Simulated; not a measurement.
A plane-wave DFT run (scalar-relativistic PAW potentials unless the input names others): input and command.

```yaml
crystal:
  lattice:
    - [0.0, 0.0, -2.77456411]
    - [-1.70308781, -2.94983461, 0.0]
    - [-1.70308781, 2.94983461, 0.0]
  atoms:
    - { symbol: Ga, position: [0.5008651418, 0.1666666667, 0.8333333333] }
    - { symbol: Ga, position: [0.5008651418, 0.1666666667, 0.3333333333] }
    - { symbol: Ga, position: [0.5008651418, 0.6666666667, 0.8333333333] }
    - { symbol: Ga, position: [0.5008651418, 0.6666666667, 0.3333333333] }
    - { symbol: Ga, position: [0.0008651418, 0.3333333333, 0.1666666667] }
    - { symbol: Ga, position: [0.0008651418, 0.3333333333, 0.6666666667] }
    - { symbol: Ga, position: [0.0008651418, 0.8333333333, 0.1666666667] }
    - { symbol: Ga, position: [0.0008651418, 0.8333333333, 0.6666666667] }
    - { symbol: "N", position: [0.1241348582, 0.1666666667, 0.8333333333] }
    - { symbol: "N", position: [0.1241348582, 0.1666666667, 0.3333333333] }
    - { symbol: "N", position: [0.1241348582, 0.6666666667, 0.8333333333] }
    - { symbol: "N", position: [0.1241348582, 0.6666666667, 0.3333333333] }
    - { symbol: "N", position: [0.6241348582, 0.3333333333, 0.1666666667] }
    - { symbol: "N", position: [0.6241348582, 0.3333333333, 0.6666666667] }
    - { symbol: "N", position: [0.6241348582, 0.8333333333, 0.1666666667] }
    - { symbol: "N", position: [0.6241348582, 0.8333333333, 0.6666666667] }
basis:
  ecutwfc: 420
  xc_grid: 2
kpoints:
  mp_grid: { grid: [3, 3, 3], shift: [0.0, 0.0, 0.0] }
hamiltonian:
  xc: pbe
scf:
  occupations: { method: gaussian, width: 0.01 }
  max_iter: 60
output:
  forces: true
  eigenvalues: true
  stress: true
```

```bash
dft run input.yaml --threads 4 --pin off --max-ram 8192MiB --backend cpu --events-out ev --progress --plain --runs-dir out
```

Abridged log:
```
Basis set: ecut = 420 eV, 549 PW (Γ), exchange–correlation on 40×48×48 points (8 copies of the dense FFT grid, shifted against one another)
Bands: 88, of which v1, the nominal top of the filled ones, is band 72 counted from 1 (71 counted from 0)
Symmetry: 48 space group operations
k-points: 6 of 27 (time reversal used)
SCF iter   1: F=—  HF=-31916.833181 eV  |F-HF|=—  |Δ(HF+E_count)|=         —  Δρ=1.82e0  dr2=3.26e2  ethr=1.77e-3  ⟨swp⟩=23.2  Hψ=5699  notcnv=0  defer=13
SCF iter   2: F=—  HF=-31861.400381 eV  |F-HF|=—  |Δ(HF+E_count)|=    5.54e1  Δρ=9.10e-1  dr2=8.02e1  ethr=1.77e-3  ⟨swp⟩=11.5  Hψ=3125  notcnv=0  defer=55
SCF iter   3: F=—  HF=-31844.665682 eV  |F-HF|=—  |Δ(HF+E_count)|=    1.67e1  Δρ=3.05e-1  dr2=9.94e0  ethr=1.77e-3  ⟨swp⟩=9.2  Hψ=2272  notcnv=0  defer=62
SCF iter   4: F=—  HF=-31836.458006 eV  |F-HF|=—  |Δ(HF+E_count)|=    8.21e0  Δρ=3.61e-2  dr2=6.53e-2  ethr=1.77e-3  ⟨swp⟩=8.2  Hψ=2168  notcnv=0  defer=62
SCF iter   5: F=—  HF=-31837.267088 eV  |F-HF|=—  |Δ(HF+E_count)|=   8.09e-1  Δρ=1.33e-2  dr2=7.96e-3  ethr=4.54e-5  ⟨swp⟩=13.7  Hψ=2699  notcnv=0  defer=33
automatic band count: iteration 5 solves 83 bands in place of 88: the levels show a gap, and the empty bands left out lie too high to hold charge; the band table lists the bands solved (type scf.n_extra_bands for more)
SCF iter   6: F=—  HF=-31837.342795 eV  |F-HF|=—  |Δ(HF+E_count)|=   7.57e-2  Δρ=2.57e-3  dr2=3.51e-4  ethr=5.53e-6  ⟨swp⟩=11.2  Hψ=2437  notcnv=0  defer=36
SCF iter   7: F=—  HF=-31837.342851 eV  |F-HF|=—  |Δ(HF+E_count)|=   5.51e-5  Δρ=2.38e-4  dr2=3.26e-6  ethr=2.43e-7  ⟨swp⟩=9.2  Hψ=1927  notcnv=0  defer=27
SCF iter   8: F=—  HF=-31837.342745 eV  |F-HF|=—  |Δ(HF+E_count)|=   1.05e-4  Δρ=2.58e-5  dr2=3.72e-8  ethr=6.94e-11  ⟨swp⟩=84.7  Hψ=11995  notcnv=0
SCF iter   9: F=-31837.342746 eV  HF=-31837.342746 eV  |F-HF|=8.88e-10  |Δ(HF+E_count)|=   7.95e-8  Δρ=1.35e-5  dr2=1.45e-8  ethr=2.58e-11  ⟨swp⟩=11.0  Hψ=4659  notcnv=0
SCF 1 converged in 9 iterations: F = -31837.342746 eV  dr2 = 1.45e-8
SCF converged after 9 iterations
Free energy (F): -31837.342746 eV
Harris-Foulkes:  -31837.342746 eV  (|F-HF|=8.88e-10)
Internal energy: -31837.342080 eV  (E = F + TS)
E sigma→0 (E₀):  -31837.342413 eV
Entropy (-TS):   -0.000666 eV (-0.042 meV/atom)
Fermi energy:    88.793802 eV
--- Forces (eV/Å), atoms counted from 1 ---
  atom   1  Ga     0.00000000     0.00000000     3.24179507
  atom   2  Ga     0.00000000     0.00000000     3.24179507
  atom   3  Ga     0.00000000     0.00000000     3.24179507
  atom   4  Ga     0.00000000     0.00000000     3.24179507
  atom   5  Ga     0.00000000     0.00000000     3.24179507
  atom   6  Ga     0.00000000     0.00000000     3.24179507
  atom   7  Ga     0.00000000     0.00000000     3.24179507
  atom   8  Ga     0.00000000     0.00000000     3.24179507
  atom   9  N      0.00000000     0.00000000    -3.24172091
  atom  10  N      0.00000000     0.00000000    -3.24172091
  atom  11  N      0.00000000     0.00000000    -3.24172091
  atom  12  N      0.00000000     0.00000000    -3.24172091
  atom  13  N      0.00000000     0.00000000    -3.24172091
  atom  14  N      0.00000000     0.00000000    -3.24172091
  atom  15  N      0.00000000     0.00000000    -3.24172091
  atom  16  N      0.00000000     0.00000000    -3.24172091
--- Stress (GPa, compression-positive) ---
    14104.072370       0.000000       0.000000
        0.000000   14104.072370       0.000000
        0.000000       0.000000   14017.537881
  P = ⅓ Tr σ = 14075.2275 GPa (140752.275 kbar)
```

Task: The run was meant for a cell not far from equilibrium. Find the fault.

Result: The fault is a lattice far too small (lattice vectors times 0.529). Setting it back cures it. The run converged all the same, with an energy at zero smearing 94.1 eV/atom above the reference's, pressure 14075.23 GPa, largest force 3.242 eV/Å, no gap on the mesh, so convergence alone doesn't show that an input is right. A reference run of the cell with lattice vectors 0.0000 0.0000 -5.2432; -3.2184 -5.5744 0.0000; -3.2184 5.5744 0.0000 Å and the atoms in their places converged with pressure -0.04 GPa, largest force 0.001 eV/Å, gap on the mesh 1.71 eV.

It took 5.8 s on 4 threads of AMD EPYC (Zen 3), on a shared host, peak memory 0.37 GiB.